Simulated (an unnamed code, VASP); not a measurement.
# NiO in VASP and in the unnamed code

File INCAR:

```
SYSTEM = NiO
PREC = Accurate
ENCUT = 520
EDIFF = 1E-6
ISMEAR = 0
SIGMA = 0.05
LREAL = .False.
LASPH = .True.
NELM = 80
ALGO = Normal
ISIF = 2
LWAVE = .False.
LCHARG = .False.
GGA = PE
NBANDS = 15
```

KPOINTS

```
regular mesh
0
Gamma
  14 14 14
  0 0 0
```

Contents of POSCAR:

```
NiO
1.0
    0.0000000000      2.0515235726      2.0515235726
    2.0515235726      0.0000000000      2.0515235726
    2.0515235726      2.0515235726      0.0000000000
Ni O
1 1
Direct
    0.0000000000      0.0000000000      0.0000000000
    0.5000000000      0.5000000000      0.5000000000
```

Input for the unnamed code:

```yaml
crystal:
  lattice:
    - [0.0, 2.0515235726, 2.0515235726]
    - [2.0515235726, 0.0, 2.0515235726]
    - [2.0515235726, 2.0515235726, 0.0]
  atoms:
    - { symbol: Ni, position: [0.0, 0.0, 0.0] }
    - { symbol: O, position: [0.5, 0.5, 0.5] }
basis:
  ecutwfc: 420
  ecutrho_ratio: 4
kpoints:
  mp_grid: { grid: [14, 14, 14] }
hamiltonian:
  xc: pbe
scf:
  occupations: { method: gaussian, width: 0.05 }
output:
  forces: true
  stress: true
  eigenvalues: true
```

Alike in both runs: task single point; functional PBE; k mesh 14 × 14 × 14; occupations gaussian, width 0.05 eV; no spin polarisation.

|  | VASP | unnamed code |
| --- | --- | --- |
| version | VASP 6.6.1 | unnamed code |
| potentials or method | VASP PAW PBE potentials, release 64 (Ni, O) | scalar-relativistic, plane waves, PAW |
| plane-wave cutoff (eV) | 520 | 420 |
| valence electrons in the cell | 16 | 24 |

|  | VASP | unnamed code | unnamed code less VASP |
| --- | --- | --- | --- |
| gap on the k mesh at the Fermi level (eV) | none | none | - |
| pressure (GPa) | 9.4 | 9.2 | -0.21 |

A gap of «none» marks a metal or a gap that the smearing closes. The functional is the same, so the differences come from potentials, cutoffs and numerics. The two sets of potentials don't hold the same shells in valence.

Caveats: the run has no spin polarisation; semilocal functionals often make such compounds metallic where correlation or magnetic order opens a gap, which also shifts bond lengths. Spin polarisation is off, so any magnetic state and its effect on volume and gap are missing.

Time and hardware:

- unnamed code: 1.2 s of wall time on 1 thread of an Intel Xeon 6975P-C (Granite Rapids), started by `dft run input.yaml --threads 1 --pin off --max-ram 2560MiB --backend cpu --events-out ev --progress --plain --runs-dir out`.

Each time is that of a single run on a host shared with other jobs, which can slow it. A time includes anything else that the run computed. The unnamed code was a development build.
